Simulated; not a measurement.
Here is a calculation.

input.yaml

```yaml
crystal:
  lattice:
    - [4.25, -1.584, 0.0]
    - [4.25, 1.584, 0.0]
    - [-3.6613405039, 0.0, 6.5065921737]
  atoms:
    - { symbol: W, position: [0.1582, 0.1582, 0.7065] }
    - { symbol: W, position: [0.8418, 0.8418, 0.2935] }
    - { symbol: P, position: [0.4012, 0.4012, 0.6032] }
    - { symbol: P, position: [0.5988, 0.5988, 0.3968] }
    - { symbol: P, position: [0.862, 0.862, 0.9759] }
    - { symbol: P, position: [0.138, 0.138, 0.0241] }
hamiltonian:
  xc: r2scan
  pseudopotentials: { kind: paw }
kpoints:
  mp_grid: { grid: [9, 9, 4] }
  band_path:
    path:
      - [[0.5, 0.5, -0.5], [0.0, 0.0, 0.0], [0.0, 0.0, 0.5]]
      - [[0.5, 0.5, 0.0], [0.0, 0.0, 0.0], [0.0, -0.5, 0.0]]
      - [[0.5, 0.0, -0.5], [0.0, 0.0, 0.0], [0.0, -0.5, 0.5]]
      - [[0.5, 0.0, 0.0], [0.0, 0.0, 0.0]]
    npoints: 14
scf:
  occupations: { method: fermi_dirac, width: 0.05 }
  n_extra_bands: 15
output:
  forces: true
  stress: true
  eigenvalues: true
  fatbands: false
```

Potentials or basis: built-in PAW.

Command:

```bash
$ dft run input.yaml --threads 2 --pin off --max-ram 5632MiB --backend cpu --events-out ev --progress --plain --runs-dir out
```

**Question.** What does it give for the band gap on the k mesh?

**Answer.** None (metal or under the smearing width).

**Question.** What does it give for the pressure?

**Answer.** 1.0 GPa.

Stress tensor (GPa, compression positive):
```
-0.22  0.00  0.02
 0.00  2.35  0.00
 0.02  0.00  1.00
```

Caveat: spin-orbit coupling is left out, which moves the levels of the heavy elements; the PAW data sets come from PBE, with cores solved anew for the run's functional, which leaves a small shift of forces and pressure.

A run of the r2SCAN band structure behind this (6 atoms in its input) took 21 s (wall time) on 2 threads of Arm Neoverse V2, with a peak memory of 0.86 GiB. The host was shared with other jobs. The program was a development build.
